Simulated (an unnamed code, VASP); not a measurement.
Two plane-wave programs on HgS

```
Hg S
1.0
     0.00000    2.69914    2.69914
     2.69914    0.00000    2.69914
     2.69914    2.69914    0.00000
Hg S
1 1
Direct
  0.00000 0.00000 0.00000
  0.50000 0.50000 0.50000
```

Alike in both runs: functional LDA; k mesh 14 × 14 × 14; occupations gaussian, width 0.1 eV; no spin polarisation.

The unnamed code relaxed the structure, and its values are those at the end. VASP's run is a single point on that final structure, the one shown.

|  | VASP | unnamed code |
| --- | --- | --- |
| version | VASP 6.6.1 | unnamed code |
| potentials or method | VASP PAW LDA potentials, release 64 (Hg, S) | scalar-relativistic, plane waves, PAW |
| plane-wave cutoff (eV) | 520 | 420 |
| valence electrons in the cell | 18 | 26 |

```tsv
	VASP	unnamed code	unnamed code less VASP
gap on the k mesh at the Fermi level (eV)	none	none	-
pressure (GPa)	0.9	0.0	-0.91
```

A gap of «none» marks a metal or a gap that the smearing closes. The two sets of potentials don't hold the same shells in valence.

Spin-orbit coupling is left out, which matters for the levels of Hg.

Time and hardware:

- unnamed code: 21 s of wall time on 1 thread of an Arm Neoverse V1, started by `dft run input.yaml --threads 1 --pin off --max-ram 2560MiB --backend cpu --events-out ev --progress --plain --runs-dir out`.

Each run was timed once on a host shared with other jobs, which can slow it. The unnamed code's time covers its whole relaxation, of 5 steps. The unnamed code was a development build.
